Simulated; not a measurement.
LiH₂BrO: ¹⁷O NMR of the central transition

Cell: a Materials Project structure (computed, not necessarily an observed phase), atoms as given.

```
Li H Br O
1.0
     4.06416   -4.10055    0.00000
     4.06416    4.10055    0.00000
     0.00000    0.00000    8.04646
Li H Br O
4 8 4 4
Direct
  0.00000 0.00000 0.00000
  0.00000 0.00000 0.50000
  0.68283 0.31717 0.25000
  0.31717 0.68283 0.75000
  0.60059 0.20983 0.94127
  0.20983 0.60059 0.05873
  0.20983 0.60059 0.44127
  0.60059 0.20983 0.55873
  0.79017 0.39942 0.55873
  0.39942 0.79017 0.05873
  0.79017 0.39942 0.94127
  0.39942 0.79017 0.44127
  0.21969 0.27725 0.25000
  0.27725 0.21969 0.75000
  0.72275 0.78031 0.25000
  0.78031 0.72275 0.75000
  0.74465 0.25535 0.00034
  0.74465 0.25535 0.49966
  0.25535 0.74465 0.50034
  0.25535 0.74465 0.99966
```

Sites (sets of like atoms) are named by element and the number of their first atom in this list.

The numbers come from a DFT calculation (PBE, plane waves and PAW, scalar-relativistic, 420 eV cutoff, Γ-centred 4×4×3 k-points, Fermi–Dirac smearing 0.02 eV).

¹⁷O has I = 5/2 and Q = -25.58 mb (Pyykkö 2018); at 14.1 T its Larmor frequency is ν₀ = 81.4 MHz. Only the quadrupole interaction is simulated: positions count from each site's isotropic chemical shift, and J coupling is left out, as are shift anisotropy and dipolar coupling, which fast spinning averages.

(1) What does the ¹⁷O spectrum (fast magic-angle spinning) show for each site?

Results:

(1) 

```tsv
site	first shell	C_Q (MHz)	η	P_Q (MHz)	δ_QIS (ppm)	breadth (kHz)
O	2 H at 0.99 Å, 2 Li at 2.07–2.09 Å	8.43	0.75	9.19	-76.4	14.2
```

δ_QIS = −(ν_Q²/30ν₀²)[I(I+1) − 3/4](1 + η²/3) × 10⁶ ppm with ν_Q = 3|C_Q|/[2I(2I−1)]; it falls as 1/B₀² in ppm, and the breadth as 1/B₀ in kHz.

The broadest static pattern spans 46 kHz. The table holds for spinning faster than that; slower spinning leaves sidebands.

The run took 15 s of wall time (15 s of CPU time) and 0.55 GiB at its peak, on 1 thread of Arm Neoverse V2 (aarch64; 8 cores open to the job, memory cap 2.5 GiB, no GPU), a shared host with a load of 0.4 a core.
